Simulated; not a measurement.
# BaMn2Sb2 (I4/mmm): notebook

One crystal, BaMn2Sb2, is run at these levels: PBEsol+D4, revPBE+D3(BJ), BLYP+D4; tasks: relaxation of cell and atoms.

All numbers are computed with an electronic-structure code; they aren't measurements. Logs are shortened: lines on timing, memory, paths and dates and some standing lists are left out, and cuts for length are marked.

## 1. The structure

Symmetry: I4/mmm, No. 139, tetragonal system. Conventional cell: a = 4.530 Å, b = 4.530 Å, c = 12.944 Å, α = 90.00°, β = 90.00°, γ = 90.00°. Around Ba (site symmetry 4/mmm) lie 8 Sb at 3.66 Å and 8 Mn at 3.95 Å. Around Sb (site symmetry 4mm) lie 4 Mn at 2.70 Å. Mn (site symmetry -4m2) has 4 Sb at 2.70 Å as nearest neighbours.

The cell is a database's computed one.

## 2. Relaxation of cell and atoms, PBEsol+D4, collinear spin, ferromagnetic start

Input file input.yaml:

```yaml
crystal:
  lattice:
    - [-2.265153, 2.265153, 6.471912]
    - [2.265153, -2.265153, 6.471912]
    - [2.265153, 2.265153, -6.471912]
  atoms:
    - { symbol: Ba, position: [0.0, 0.0, 0.0] }
    - { symbol: Sb, position: [0.363767, 0.363767, 0.0] }
    - { symbol: Sb, position: [0.636233, 0.636233, 0.0] }
    - { symbol: Mn, position: [0.25, 0.75, 0.5], spin: 4.0 }
    - { symbol: Mn, position: [0.75, 0.25, 0.5], spin: 4.0 }
hamiltonian:
  xc: pbesol
  pseudopotentials: { kind: paw }
  dispersion: d4
magnetization:
  spin_polarized: true
kpoints:
  mp_grid: { grid: [8, 8, 8] }
scf:
  occupations: { method: fermi_dirac, width: 0.05 }
output:
  forces: true
  stress: true
relax:
  f_tol: 0.01
  max_steps: 40
  cell: { stress_tol: 0.05 }
```

Potentials or basis: built-in PAW.

Launch:

```sh
$ dft run input.yaml --threads 2 --pin off --max-ram 5632MiB --backend cpu --events-out ev --progress --plain --runs-dir out
```

Output:

```text
Warning: RAYON_NUM_THREADS=2 ignored (pool sized by the plan → 2); use --threads N
basis.fft_grid_basis auto: the FFT boxes are laid along the combinations [[1, 0, 1], [0, 1, 1], [0, 0, 1]] of the cell's own vectors, 4.530, 4.530 and 7.221 Å long. The dense box has 32×32×50 points. Along the cell's own vectors, as sized, it would have 50×50×50, 2.44 times as many. Of the 16 symmetry operations that the crystal satisfies within crystal.symmetry.tolerance (time reversal apart; of a slab, those that keep its plane) the dense box along the cell's own vectors carries 16, and the one as laid loses 12 of those. basis.fft_grid_basis: typed keeps the cell's own vectors: state it where this run's energies or levels are differenced outside the engine with another run's, or held beside a run that keeps those vectors.
Engine: dft, x86_64-unknown-linux-gnu
Pseudopotentials: kind: paw
Pseudopotential: Ba, paw, valence charge 10, recommended cutoff 420 eV (normal), Ba.paw
Pseudopotential: Sb, paw, valence charge 15, recommended cutoff 420 eV (normal), Sb.paw
Pseudopotential: Mn, paw, valence charge 15, recommended cutoff 420 eV (normal), Mn.paw
Functional definition: PBEsol
  exchange = pbesol_x
  correlation = pbesol_c
Crystal: 5 atoms, lattice volume = 132.827 Å³
Basis set: ecut = 420 eV, 2573 PW (Γ), FFT grids on a1+a3, a2+a3, a3, exchange–correlation on 64×64×100 points (8 copies of the dense FFT grid, shifted against one another)
Bands: 47, of which v1, the nominal top of the filled ones, is band 35 counted from 1 (34 counted from 0)
Symmetry: 16 space group operations
Space group: I4/mmm (ITA 139), of the structure as read, at distance tolerance 5.1e-5 Å
Magnetic group: BNS 139.531 (UNI 1191), of the structure as read, at distance tolerance 5.1e-5 Å
k-points: 59 of 512
Non-local potential: Ba, projectors of the file, l = 0: 3, l = 1: 2, l = 2: 2, l = 3: 2
Non-local potential: Sb, projectors of the file, l = 0: 2, l = 1: 2, l = 2: 2, l = 3: 2
Non-local potential: Mn, projectors of the file, l = 0: 3, l = 1: 2, l = 2: 3, l = 3: 1
PAW form: soft (Blöchl's): semilocal exchange-correlation on the pseudo side does not see the compensation charge
PAW frozen core: Ba, regenerated for the run's functional, and the local potential with it (the file was generated under x = pbe(κ = 0.804, μ = 0.2195149727645171), c = pbe(β = 0.06672455060314922))
PAW frozen core: Sb, regenerated for the run's functional, and the local potential with it (the file was generated under x = pbe(κ = 0.804, μ = 0.2195149727645171), c = pbe(β = 0.06672455060314922))
PAW frozen core: Mn, regenerated for the run's functional, and the local potential with it (the file was generated under x = pbe(κ = 0.804, μ = 0.2195149727645171), c = pbe(β = 0.06672455060314922))
PAW one-centre angular grid: Ba, 194 points (default); XC on 64 Gauss nodes
PAW one-centre angular grid: Sb, 590 points (default); XC on 64 Gauss nodes
PAW one-centre angular grid: Mn, 590 points (default); XC on 64 Gauss nodes
Initial density: superposition of atomic densities (chi_scale 0.1, normalization cell, long waves kept (reshape's long-wave potential 0.01 eV rms))
Starting moments: Σ|m| = 8 μB on 2 of 5 sites
Initial wavefunctions: pseudopotential atomic-orbital guess
Functional: x = pbesol(κ = 0.804, μ = 0.12345679012345678), c = pbesol(β = 0.046)
SCF iter   1: F=—  HF=-26418.427328 eV  |F-HF|=—  |Δ(HF+E_count)|=         —  Δρ=2.27e-2 (↑2.27e-2 ↓1.65e-2)  dr2=3.63e0  dr2_m=5.10e-2  M=7.860 μB ∫|m|=8.213 μB  β_m=0.30  ethr=3.10e-3  ⟨swp⟩=10.8  Hψ=27343  notcnv=0  defer=20
Mixer restart at iter 1: flushing history
preconditioner: auto → Kerker (q_TF=auto, 2.452 Å⁻¹)  [metal: Δε(μ)=0.005 eV  Ē_g=7.954 eV  σ=0.050 eV  W_gap=0.02  n_scr=32 (ndim 8)  ℏωp=18.2 eV  f_vac=0.000  D(μ)=5.47/eV (n_scr^D=32)]
spin=Collinear: Kerker preconditioning applied to the charge; magnetization (m = ρ↑ − ρ↓) channel mixes plain (no charge-response kernel on spin).
SCF iter   2: F=—  HF=-26418.488786 eV  |F-HF|=—  |Δ(HF+E_count)|=   6.15e-2  Δρ=1.41e-2 (↑1.41e-2 ↓1.27e-2)  dr2=1.97e0  dr2_m=1.21e-2  M=7.817 μB ∫|m|=8.178 μB  β_m=0.59  ethr=3.10e-3  ⟨swp⟩=2.8  Hψ=7799  notcnv=0  defer=318
SCF iter   3: F=—  HF=-26418.627175 eV  |F-HF|=—  |Δ(HF+E_count)|=   1.38e-1  Δρ=6.77e-3 (↑3.26e-3 ↓6.77e-3)  dr2=2.16e-1  dr2_m=7.60e-3  M=7.698 μB ∫|m|=8.088 μB  β_m=0.70  ethr=2.82e-3  ⟨swp⟩=3.8  Hψ=11705  notcnv=0  defer=320
SCF iter   4: F=—  HF=-26418.636603 eV  |F-HF|=—  |Δ(HF+E_count)|=         —  Δρ=8.05e-3 (↑8.05e-3 ↓2.96e-3)  dr2=4.81e-2  dr2_m=2.94e-2  M=7.528 μB ∫|m|=7.951 μB  β_m=0.70  ethr=3.09e-4  ⟨swp⟩=3.6  Hψ=12716  notcnv=0  defer=322
Mixer restart at iter 4: flushing history
[... 84 lines left out ...]
SCF iter   5: F=—  HF=-26418.636983 eV  |F-HF|=—  |Δ(HF+E_count)|=   1.44e-6  Δρ=1.36e-5 (↑1.36e-5 ↓5.54e-6)  dr2=1.02e-7  dr2_m=8.73e-8  M=6.911 μB ∫|m|=7.368 μB  β_m=0.73  ethr=2.95e-10  ⟨swp⟩=2.7  Hψ=10293  notcnv=0
SCF iter   6: F=—  HF=-26418.636983 eV  |F-HF|=—  |Δ(HF+E_count)|=   1.20e-7  Δρ=4.12e-6 (↑2.01e-6 ↓4.12e-6)  dr2=6.57e-8  dr2_m=1.38e-9  M=6.911 μB ∫|m|=7.368 μB  β_m=0.74  ethr=1.46e-10  ⟨swp⟩=2.0  Hψ=9762  notcnv=0
SCF iter   7: F=—  HF=-26418.636983 eV  |F-HF|=—  |Δ(HF+E_count)|=   1.06e-7  Δρ=7.06e-7 (↑5.54e-7 ↓7.06e-7)  dr2=3.26e-9  dr2_m=1.24e-11  M=6.911 μB ∫|m|=7.368 μB  β_m=0.87  ethr=9.38e-11  ⟨swp⟩=2.2  Hψ=8937  notcnv=0
SCF iter   8: F=—  HF=-26418.636983 eV  |F-HF|=—  |Δ(HF+E_count)|=   5.80e-9  Δρ=2.01e-7 (↑1.63e-7 ↓2.01e-7)  dr2=1.84e-10  dr2_m=1.30e-12  M=6.911 μB ∫|m|=7.368 μB  β_m=0.86  ethr=4.66e-12  ⟨swp⟩=2.3  Hψ=9941  notcnv=0
SCF iter   9: F=—  HF=-26418.636983 eV  |F-HF|=—  |Δ(HF+E_count)|=  2.55e-11  Δρ=4.70e-8 (↑4.70e-8 ↓3.44e-8)  dr2=1.27e-11  dr2_m=1.10e-13  M=6.911 μB ∫|m|=7.368 μB  β_m=0.91  ethr=1.00e-12  ⟨swp⟩=2.0  Hψ=6695  notcnv=0
SCF iter  10: F=—  HF=-26418.636983 eV  |F-HF|=—  |Δ(HF+E_count)|=  7.28e-12  Δρ=3.52e-8 (↑2.84e-8 ↓3.52e-8)  dr2=6.98e-12  dr2_m=2.45e-14  M=6.911 μB ∫|m|=7.368 μB  β_m=0.95  ethr=1.00e-12  ⟨swp⟩=1.0  Hψ=5546  notcnv=0
SCF iter  11: F=-26418.636983 eV  HF=-26418.636983 eV  |F-HF|=7.28e-12  |Δ(HF+E_count)|=  7.28e-12  Δρ=1.51e-8 (↑5.86e-9 ↓1.51e-8)  dr2=9.17e-13  dr2_m=2.72e-14  M=6.911 μB ∫|m|=7.368 μB  ethr=1.00e-12  ⟨swp⟩=3.0  Hψ=19561  notcnv=0
SCF 6 converged in 11 iterations: F = -26418.636983 eV  dr2 = 9.17e-13
relax step   6: F+E_penalty+E_count = -26418.63698295 eV  Δ(F+E_penalty+E_count) = +2.558e-3 eV  max|allowed force component| = 8.922e-3 eV/Å  Δτ_max = 0.0000 Å  P = +0.027 GPa  Ω = 119.812 Å³  stress off target by 3.60e-2 GPa  SCF on the basis re-selected at this cell (its energy is not comparable with the rows above)  (11 SCF iters)
basis re-selected at this cell: Δ(F+E_penalty+E_count) = +2.558e-3 eV, ΔP = +0.003 GPa vs the last step (what re-selecting the basis moved, of the pressure what is left beyond the Pulay correction that the steps carried, after the strain that the cell walked since its last selection, with what the two solves' SCF thresholds leave and, on support functions, any second-order correction that the steps lacked; it is no measure of the basis error at this ecutwfc). The dense FFT grid was sized anew with the basis: this SCF ran on 30×30×48 points, the steps before it on 32×32×50, so part of this shift can come from that change (see relax.cell in the input reference). This SCF's stress stands 3.60e-2 GPa from its target on what of the cell is left free (relax.cell.stress_tol is 5.00e-2 GPa) and its largest allowed force component is 8.92e-3 eV/Å (relax.f_tol is 1.00e-2 eV/Å): within both
WARN: an SCF from antiferromagnetic starting moments (0.00, 0.00, 0.00, -4.00, 4.00 Bohr magnetons, atom by atom) was not made, by what the run has read of turns of its moments that order reads lower: the deck asks for what bars it, or types moments that do (magnetization.spin_polarized, in the input reference, names some of the keys), or the run goes by scf.lower_state_search: light, the default, which as a rule tries one only behind a close that has lost an order of both signs, or on which an open d or half-filled 4f shell of a PAW file has lost a moment that was set nearer to Hund's than to what is left; or, under a Hubbard U, one that names an f shell that the input leaves bare beside given moments, or a larger moment for a shell of low spin that is given one. standard, with a start from the atoms, tries one behind each close (in a relaxation, ahead of its steps or at their end). To set out from that order, type those moments (crystal.atoms[].spin; where shells were raised to Hund's moment, beside crystal.symmetry.detect: false) under scf.lower_state_search: light. The bands of the close that named these starting moments, or of the one ahead of a search that led to it (under cold or Methfessel-Paxton smearing those of the Gaussian ahead of it) read a cost of -107.57 meV for the turn to them, carried on from a small turn (-107.57 by the pairs of d shells alone)
SCF converged after 11 iterations
Magnetization: 6.9113 μB (38.4556 up, 31.5444 down)
Absolute magnetization: 7.3794 μB (∫|ρ↑−ρ↓|, with the PAW one-centre terms)
Spin contamination: 0.2917 ħ² per cell (⟨S²⟩ above its minimum at these occupations)
Per-site moments (μB) at R_I (Å): [(0.0300960605504362, 1.453640744015994), (-0.053901706528979486, 1.084204429943148), (-0.05390170652897993, 1.0842044299431484), (3.284499088033638, 1.084204429943148), (3.284499088033638, 1.084204429943148)]
Free energy (F): -26418.636983 eV
Harris-Foulkes:  -26418.636983 eV  (|F-HF|=7.28e-12)
Internal energy: -26418.602126 eV  (E = F + TS)
E sigma→0 (E₀):  -26418.619554 eV
Entropy (-TS):   -0.034857 eV (-6.971 meV/atom)
Fermi energy:    11.911986 eV
--- Per-component energies (eV) ---
  E_band       = -850.817900
  E_kinetic    = 1197.944969
  E_local      = -8935.027039  (includes V_loc(G=0)·N_el)
  E_nonlocal   = 1288.762962
  E_hartree    = 3929.349742
  E_xc         = -667.835691
  E_vxc        = -619.560273  (∫ρ·V_xc dr)
  E_paw        = -16693.383112  (= ΣΔE_a)
  E_vpaw       = -1641.637897  (= ΣTr[D̂ρ^β])
  E_aug_tail   = -0.000025  (compensation charges beyond the density's cutoff)
  E_ewald      = -6538.481634
  E_disp       = -1.086745  (pairwise vdW)
  E_core_change = 1.154448  (= ΣΔE_core)
  E_smearing   = -0.034857  (= −TS)
  E_closure    = -0.000000  (closes the sum)
  Σ components = -26418.636983   (vs F -26418.636983, Δ=0.00e0)
--- Forces (eV/Å), atoms counted from 1 ---
  atom   1  Ba     0.00000000     0.00000000     0.00000000
  atom   2  Sb    -0.00000000     0.00000000    -0.00892234
  atom   3  Sb     0.00000000     0.00000000     0.00892234
  atom   4  Mn     0.00000000     0.00000000     0.00000000
  atom   5  Mn    -0.00000000     0.00000000     0.00000000
  max |Σ_I F_I| component: 1.17e-17 eV/Å
--- Stress (GPa, compression-positive) ---
        0.035968       0.000000       0.000000
        0.000000       0.035968       0.000000
        0.000000       0.000000       0.010408
  P = ⅓ Tr σ = 0.0274 GPa (0.274 kbar)
--- Relaxed structure (5 steps of the walk, 5 accepted, 1 SCFs on fresh bases) ---
  F+E_penalty+E_count = -26418.63698295 eV   max|allowed force component| = 8.922e-3 eV/Å   (the final SCF, on the basis selected at the relaxed cell)
  cell:  # Å, volume = 119.8120 Å³
    - [-2.1990336495260054, 2.1990336495260054, 6.194074343947302]
    - [2.1990336495260054, -2.1990336495260054, 6.194074343947302]
    - [2.1990336495260054, 2.1990336495260054, -6.194074343947302]
  atoms:
    - { symbol: Ba, position: [2.546368526299441e-19, 2.546368526299438e-19, -2.981163686297457e-34] }
    - { symbol: Sb, position: [0.36621217728218086, 0.36621217728218086, 4.818871603517493e-34] }
    - { symbol: Sb, position: [0.633787822717819, 0.633787822717819, 2.7982477247819847e-34] }
    - { symbol: Mn, position: [0.24999999999999992, 0.7500000000000001, 0.5000000000000001] }
    - { symbol: Mn, position: [0.7500000000000001, 0.24999999999999992, 0.5000000000000001] }
```

Run time: 6 min. Hardware: 2 threads of Intel Xeon at 2.50GHz (Skylake/Cascade Lake), shared host; peak memory 0.84 GiB.

Results:

- Free energy: -26418.6370 eV
- Relaxed volume: 23.96 Å³/atom
- Relaxed cell: a = 6.931 Å, b = 6.931 Å, c = 6.931 Å, α = 143.00°, β = 143.00°, γ = 53.32°
- Space group after relaxing (to 0.05 Å): I4/mmm (No. 139)
- Energy gained by relaxing: 2.4 meV/atom
- Ionic steps: 6
- Pressure after relaxing: 0.0 GPa
- Largest force after relaxing: 0.009 eV/Å
- Net moment: 6.91 μB per cell
- Absolute moment: 7.38 μB per cell
- Site moments: Ba +0.03; Sb -0.05; Mn +3.28 μB

Forces in eV/Å, atoms in the order of the input:
```
Ba   0.000  0.000  0.000
Sb   0.000  0.000 -0.009
Sb   0.000  0.000  0.009
Mn   0.000  0.000  0.000
Mn   0.000  0.000  0.000
```

Step by step:
| step | energy change (eV) | largest force (eV/Å) | volume (Å³) |
| --- | --- | --- | --- |
| 1 | 0.0000 | 0.1283 | 132.83 |
| 2 | -0.0067 | 0.1352 | 119.06 |
| 3 | -0.0120 | 0.0677 | 120.40 |
| 4 | -0.0140 | 0.0055 | 120.20 |
| 5 | -0.0147 | 0.0090 | 119.81 |
| 6 | -0.0122 | 0.0089 | 119.81 |

Final structure:
```xyz
5
Lattice="-2.1990 2.1990 6.1941 2.1990 -2.1990 6.1941 2.1990 2.1990 -6.1941" Properties=species:S:1:pos:R:3 pbc="T T T"
Ba    0.0000    0.0000    0.0000
Sb    0.0000    0.0000    4.5367
Sb    0.0000    0.0000    7.8515
Mn    2.1990    0.0000    3.0970
Mn    0.0000    2.1990    3.0970
```

Caveat: the magnetic or orbital state may not be the lowest; the plane-wave basis is chosen anew once the cell has moved, so the energies of steps on either side of that aren't comparable; only a ferromagnetic start was run, and an antiferromagnetic order may lie lower in energy; the PAW data sets come from PBE, with cores solved anew for the run's functional, which leaves a small shift of forces and pressure. Spin-orbit coupling is left out, which matters for the levels of Ba, Sb.

## 3. Relaxation of cell and atoms, revPBE+D3(BJ), collinear spin, ferromagnetic start

input.yaml: that of step 2 with these lines changed.

```diff
@@ -12,5 +12,5 @@
 hamiltonian:
-  xc: pbesol
+  xc: revpbe
   pseudopotentials: { kind: paw }
-  dispersion: d4
+  dispersion: d3bj
 magnetization:
@@ -24,2 +24,6 @@
   stress: true
+  write_density: true
+  write_potential: true
+  elf: true
+  volumetric_format: npy
 relax:
```

Potentials or basis: built-in PAW.

Launch:

```sh
$ dft run input.yaml --threads 2 --pin off --max-ram 5632MiB --backend cpu --events-out ev --progress --plain --runs-dir out
```

It took 20 min on 2 threads of Intel Xeon at 2.50GHz (Skylake/Cascade Lake), shared host; peak memory 0.93 GiB.

Results (log left out):

- Free energy: -26747.7553 eV
- Relaxed volume: 26.02 Å³/atom
- Relaxed cell: a = 7.359 Å, b = 7.359 Å, c = 7.359 Å, α = 145.06°, β = 145.06°, γ = 50.25°
- Space group after relaxing (to 0.05 Å): I4/mmm (No. 139)
- Energy gained by relaxing: 9.0 meV/atom
- Ionic steps: 12
- Pressure after relaxing: 0.0 GPa
- Band gap on the k mesh: none (metal or under the smearing width)
- Net moment: 7.74 μB per cell
- Absolute moment: 8.20 μB per cell
- Site moments: Ba +0.05; Sb -0.06; Mn +3.65 μB

Step by step:
| step | energy change (eV) | largest force (eV/Å) | volume (Å³) |
| --- | --- | --- | --- |
| 1 | 0.0000 | 0.1157 | 132.83 |
| 2 | -0.0179 | 0.0857 | 132.03 |
| 3 | -0.0322 | 0.1012 | 131.26 |
| 4 | -0.0356 | 0.2030 | 130.76 |
| 5 | -0.0391 | 0.1969 | 130.50 |
| 6 | -0.0419 | 0.1299 | 130.54 |
| 7 | -0.0448 | 0.0420 | 130.33 |
| 8 | -0.0453 | 0.0545 | 130.04 |
| 9 | -0.0454 | 0.0023 | 130.15 |
| 10 | -0.0455 | 0.0052 | 130.13 |
| 11 | -0.0455 | 0.0003 | 130.11 |
| 12 | -0.0448 | 0.0004 | 130.11 |

Final structure:
```
CELL_PARAMETERS angstrom
-2.20954 2.20954 6.66270
2.20954 -2.20954 6.66270
2.20954 2.20954 -6.66270
ATOMIC_POSITIONS crystal
Ba 0.00000 0.00000 0.00000
Sb 0.36744 0.36744 0.00000
Sb 0.63256 0.63256 0.00000
Mn 0.25000 0.75000 0.50000
Mn 0.75000 0.25000 0.50000
```

Levels at points of the mesh, in eV from the Fermi level:
Spin up:
| k point | band 37 | band 38 | band 39 | band 40 | band 41 | band 42 |
| --- | --- | --- | --- | --- | --- | --- |
| (0.00, 0.00, 0.00) | -1.33 | 0.18 | 0.94 | 0.94 | 2.17 | 2.45 |
| (0.00, 0.00, -0.50) | -1.72 | -1.13 | -1.08 | -0.97 | 2.40 | 3.17 |
| (0.00, -0.50, 0.00) | -0.43 | -0.37 | -0.29 | 0.72 | 2.02 | 2.44 |
| (-0.50, -0.50, -0.50) | -1.26 | -1.13 | 0.40 | 1.01 | 1.01 | 2.19 |
Spin down:
| k point | band 29 | band 30 | band 31 | band 32 | band 33 | band 34 |
| --- | --- | --- | --- | --- | --- | --- |
| (0.00, 0.00, 0.00) | -1.93 | -1.68 | -0.37 | 0.53 | 0.56 | 0.71 |
| (0.00, 0.00, -0.50) | -2.30 | -0.94 | -0.70 | 0.02 | 0.12 | 0.17 |
| (0.00, -0.50, 0.00) | -1.69 | -1.64 | 0.32 | 0.44 | 0.45 | 0.53 |
| (-0.50, -0.50, -0.50) | -1.86 | -1.86 | -0.36 | -0.32 | -0.15 | 1.39 |

Caveat: the magnetic or orbital state may not be the lowest; the plane-wave basis is chosen anew once the cell has moved, so the energies of steps on either side of that aren't comparable; only a ferromagnetic start was run, and an antiferromagnetic order may lie lower in energy; pairwise dispersion overbinds metals, which lowers pressure and volume; the PAW data sets come from PBE, with cores solved anew for the run's functional, which leaves a small shift of forces and pressure. Spin-orbit coupling is left out, which matters for the levels of Ba, Sb.

(Part 1 of 2 ends here.)
